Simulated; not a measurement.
A first try at a projected density of states of PbS, space group Fm-3m, using the program, Python API.

`run_pdos.py`:
```python
"""Which atoms and shells make the states of PbS."""

import dft as az
import numpy as np

pbs = (
    az.Lattice.fcc(11.208756)
    .space_group(225)
    .atom("Pb", (0.0, 0.0, 0.0))
    .atom("S", (0.5, 0.0, 0.0))
    .primitive()
)

base = (
    pbs.calculation()
    .occupations("cold", width=0.05)
    .functional("PBE")
    .basis(510)
    .kpoints(spacing=0.4)
    .scf(max_iterations=70)
    .density_of_states(projected=True, energy_step=0.05)
)
def show(event):
    row = event["data"]
    if event["event"] == "scf_iter" and row.get("harris_foulkes_ev") is not None:
        print(f"  iteration {row['iter']:3d}  Harris-Foulkes {row['harris_foulkes_ev']:.5f} eV  residual {row['dr2_ev']:.2e}")


result = base.session().plan().execute(on_event=show)
r = result.report

dos = result.density_of_states()
energy = np.asarray(dos.energies_ev) - dos.fermi_ev
curves = {}
for site in result.projected_density_of_states().sites:
    for shell in site.shells:
        weight = sum(np.sum(curve.g_bin_mean_per_ev, axis=0) for curve in shell.curves)
        name = f"{site.species} {shell.label}"
        curves[name] = curves.get(name, 0) + weight

step = energy[1] - energy[0]
windows = [(-10, -5), (-5, 0), (0, 4)]
print("states by shell in windows of E - E_F (eV):", windows)
for name, g in curves.items():
    print(f"{name:8s}", " ".join(f"{step * g[(energy >= a) & (energy < b)].sum():8.3f}" for a, b in windows))
filled = (energy < 0) & (energy > -10)
for name, g in curves.items():
    if g[filled].sum() * step > 0.5:
        print(f"centre of {name}: {np.average(energy[filled], weights=g[filled]):.2f} eV")
```

```console
$ python run_pdos.py
  iteration   1  Harris-Foulkes -12807.94031 eV  residual 2.03e+01
  iteration   2  Harris-Foulkes -12813.85270 eV  residual 1.22e+02
  iteration   3  Harris-Foulkes -12804.82144 eV  residual 1.37e+01
  iteration   4  Harris-Foulkes -12803.98963 eV  residual 1.15e+01
  iteration   5  Harris-Foulkes -12803.36064 eV  residual 1.00e+01
  iteration   6  Harris-Foulkes -12802.82421 eV  residual 5.97e+00
  iteration   7  Harris-Foulkes -12802.71193 eV  residual 1.34e-01
  iteration   8  Harris-Foulkes -12803.28625 eV  residual 6.33e+01
  iteration   9  Harris-Foulkes -12803.30437 eV  residual 4.77e+01
  iteration  10  Harris-Foulkes -12803.16959 eV  residual 8.88e+00
[... 28 cycles left out ...]
  iteration  39  Harris-Foulkes -12802.61515 eV  residual 6.43e-02
  iteration  40  Harris-Foulkes -12802.61651 eV  residual 1.72e-01
  iteration  41  Harris-Foulkes -12802.61501 eV  residual 4.71e-02
  iteration  42  Harris-Foulkes -12802.61567 eV  residual 9.46e-02
  iteration  43  Harris-Foulkes -12802.61496 eV  residual 5.08e-02
  iteration  44  Harris-Foulkes -12802.61399 eV  residual 3.22e-04
  iteration  45  Harris-Foulkes -12802.61396 eV  residual 3.56e-05
  iteration  46  Harris-Foulkes -12802.61395 eV  residual 2.56e-04
  iteration  47  Harris-Foulkes -12802.61395 eV  residual 1.63e-06
  iteration  48  Harris-Foulkes -12802.61395 eV  residual 1.21e-08
states by shell in windows of E - E_F (eV): [(-10, -5), (-5, 0), (0, 4)]
Pb 6S       1.998    0.000    0.000
Pb 6P       0.000    1.457    4.491
Pb 5D       0.000    0.000    0.000
S 3S        0.000    0.000    0.001
S 3P        0.000    4.519    1.446
centre of Pb 6S: -9.00 eV
centre of Pb 6P: -0.16 eV
centre of S 3P: -0.14 eV
```

No error stopped it. What is wrong with the input all the same?

The fault: lengths in bohr are read as angstrom. The change:

Script `run_pdos.py`:
```python
"""Which atoms and shells make the states of PbS."""

import dft as az
import numpy as np

pbs = (
    az.Lattice.fcc(5.9315)
    .space_group(225)
    .atom("Pb", (0.0, 0.0, 0.0))
    .atom("S", (0.5, 0.0, 0.0))
    .primitive()
)

base = (
    pbs.calculation()
    .occupations("cold", width=0.05)
    .functional("PBE")
    .basis(510)
    .kpoints(spacing=0.4)
    .scf(max_iterations=70)
    .scf(extra_bands=10)
    .density_of_states(projected=True, energy_step=0.05)
)
def show(event):
    row = event["data"]
    if event["event"] == "scf_iter" and row.get("harris_foulkes_ev") is not None:
        print(f"  iteration {row['iter']:3d}  Harris-Foulkes {row['harris_foulkes_ev']:.5f} eV  residual {row['dr2_ev']:.2e}")


result = base.session().plan().execute(on_event=show)
r = result.report

dos = result.density_of_states()
energy = np.asarray(dos.energies_ev) - dos.fermi_ev
curves = {}
for site in result.projected_density_of_states().sites:
    for shell in site.shells:
        weight = sum(np.sum(curve.g_bin_mean_per_ev, axis=0) for curve in shell.curves)
        name = f"{site.species} {shell.label}"
        curves[name] = curves.get(name, 0) + weight

step = energy[1] - energy[0]
windows = [(-10, -5), (-5, 0), (0, 4)]
print("states by shell in windows of E - E_F (eV):", windows)
for name, g in curves.items():
    print(f"{name:8s}", " ".join(f"{step * g[(energy >= a) & (energy < b)].sum():8.3f}" for a, b in windows))
filled = (energy < 0) & (energy > -10)
for name, g in curves.items():
    if g[filled].sum() * step > 0.5:
        print(f"centre of {name}: {np.average(energy[filled], weights=g[filled]):.2f} eV")
```

After the fix:

`python run_pdos.py` gives:
```text
  iteration   1  Harris-Foulkes -12809.57190 eV  residual 2.78e-04
  iteration   2  Harris-Foulkes -12809.57123 eV  residual 1.76e-04
  iteration   3  Harris-Foulkes -12809.57119 eV  residual 5.64e-05
  iteration   4  Harris-Foulkes -12809.57119 eV  residual 4.58e-06
  iteration   5  Harris-Foulkes -12809.57119 eV  residual 1.77e-06
  iteration   6  Harris-Foulkes -12809.57119 eV  residual 2.80e-07
  iteration   7  Harris-Foulkes -12809.57119 eV  residual 7.12e-09
states by shell in windows of E - E_F (eV): [(-10, -5), (-5, 0), (0, 4)]
Pb 6S       1.451    0.353    0.054
Pb 6P       0.040    1.215    3.188
Pb 5D       0.003    0.020    0.002
S 3S        0.165    0.063    0.186
S 3P        0.367    4.268    0.788
centre of Pb 6S: -7.01 eV
centre of Pb 6P: -3.30 eV
centre of S 3P: -3.23 eV
```

Reading the output:
- Total energies depend on the potentials; only differences at equal settings carry meaning. A total without «per atom» is that of the cell as typed.
- Along an axis with an odd division the mesh misses the point at one half; a gap read on a finite mesh is an upper bound on this functional's gap.
- Spin-orbit coupling, left out here, can change this gap by several tenths of an eV, and inverted bands can meet off the mesh.
- Of the deposited cell: the entry's cell lengths or inner coordinates differ somewhat from later room-temperature determinations.
- In a crystal with a gap the Fermi level's place inside it depends on smearing and mesh.
- The crystal has a gap of about 1.30 eV on the mesh; bins of finite width blur the band edges.
- Spin-orbit coupling, which matters for elements this heavy, is left out.
- The starting cell is as deposited in a crystallographic database; the results hold for this polymorph, which needn't be the stable one.
- Curves are summed over the cell's atoms. Only shells that the potentials hold have channels, so projections don't add up to the total, least of all where a shell is missing (p of most metals); heights and places of peaks move with the mesh.
- The density of states is complete only as far up as bands were computed.
- A band centre counts only the states inside the window taken.
- It ran for 1.9 s on 1 thread of Intel(R) Xeon(R) Platinum 8259CL CPU @ 2.50GHz (Skylake/Cascade Lake), with other jobs on the host, peak memory 0.38 GiB.
